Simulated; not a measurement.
Here is a calculation.

The input input.yaml:

```yaml
crystal:
  lattice:
    - [2.0360825463, 1.1755328062, 12.0049082522]
    - [-2.0360825463, 1.1755328062, 12.0049082522]
    - [0.0, -2.3510656124, 12.0049082522]
  atoms:
    - { symbol: Te, position: [0.88636525, 0.88636525, 0.88636525] }
    - { symbol: Te, position: [0.11363475, 0.11363475, 0.11363475] }
    - { symbol: Ge, position: [0.67776313, 0.67776313, 0.67776313] }
    - { symbol: Ge, position: [0.32223687, 0.32223687, 0.32223687] }
    - { symbol: Ga, position: [0.74540703, 0.74540703, 0.74540703] }
    - { symbol: Ga, position: [0.25459297, 0.25459297, 0.25459297] }
hamiltonian:
  xc: pbesol
  pseudopotentials: { kind: paw }
kpoints:
  mp_grid: { grid: [8, 8, 8] }
scf:
  occupations: { method: fermi_dirac, width: 0.05 }
output:
  forces: true
  stress: true
  eigenvalues: true
relax:
  f_tol: 0.01
  max_steps: 40
  cell: { stress_tol: 0.05, p_target: 5.0 }
```

Potentials or basis: built-in PAW.

Launch:

```sh
$ dft run input.yaml --threads 2 --pin off --max-ram 5632MiB --backend cpu --events-out ev --progress --plain --runs-dir out
```

Task: Predict the relaxed volume.

Result: 24.64 Å³/atom.

Task: Estimate the space group after relaxing (to 0.05 Å).

Result: R-3m (No. 166).

The path:
| step | energy change (eV) | largest force (eV/Å) | volume (Å³) |
| --- | --- | --- | --- |
| 1 | 0.0000 | 0.0280 | 172.40 |
| 2 | 0.2150 | 0.3763 | 150.24 |
| 3 | 0.2826 | 0.2289 | 145.82 |
| 4 | 0.1942 | 0.2673 | 148.54 |
| 5 | 0.2099 | 0.1150 | 147.74 |
| 6 | 0.2049 | 0.0025 | 147.85 |
| 7 | 0.2089 | 0.0025 | 147.85 |

Caveat: the plane-wave basis is chosen anew once the cell has moved, so the energies of steps on either side of that aren't comparable; the PAW data sets come from PBE, with cores solved anew for the run's functional, which leaves a small shift of forces and pressure. The run has no spin-orbit coupling, so splittings on Te are missing.

Run time: the PBEsol cell relaxation behind this (6 atoms in its input) took 3 min (wall time) on 2 threads of AMD EPYC (Zen 3), with a peak memory of 0.8 GiB. The host was shared with other jobs. The program was a development build.
